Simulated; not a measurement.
Crystal: YTe.

```
Te Y
1.0
     0.00000    3.04000    3.04000
     3.04000    0.00000    3.04000
     3.04000    3.04000    0.00000
Te Y
1 1
Direct
  0.00000 0.00000 0.00000
  0.50000 0.50000 0.50000
```

Base run:

```yaml
Program: an electronic-structure code
Functional: PBEsol
Potentials_or_basis: all-electron LAPW, scalar-relativistic
Cutoff: 188 eV
Density_cutoff: 751 eV
Basis_error_allowed: 0.001 eV/atom
k_mesh: 8 × 8 × 8
Occupations: fermi-dirac, width 0.05 eV
Spin: no spin polarisation
```

Its results: pressure 0.1 GPa.

The run is repeated on the same cell with these changes: functional from PBEsol to LDA. What comes out?

Pressure -1.7 GPa.

LDA binds more tightly than PBEsol, so the same cell stands under less pressure.

Not every run made on this cell is shown here.

Of two timed runs behind this (inputs of 2 atoms), the shorter took 10 s of wall time and the longer 12 s, on one thread of AMD EPYC 7R13 (Zen 3) or Arm Neoverse V2. The hosts were shared with other jobs. The program was a development build.
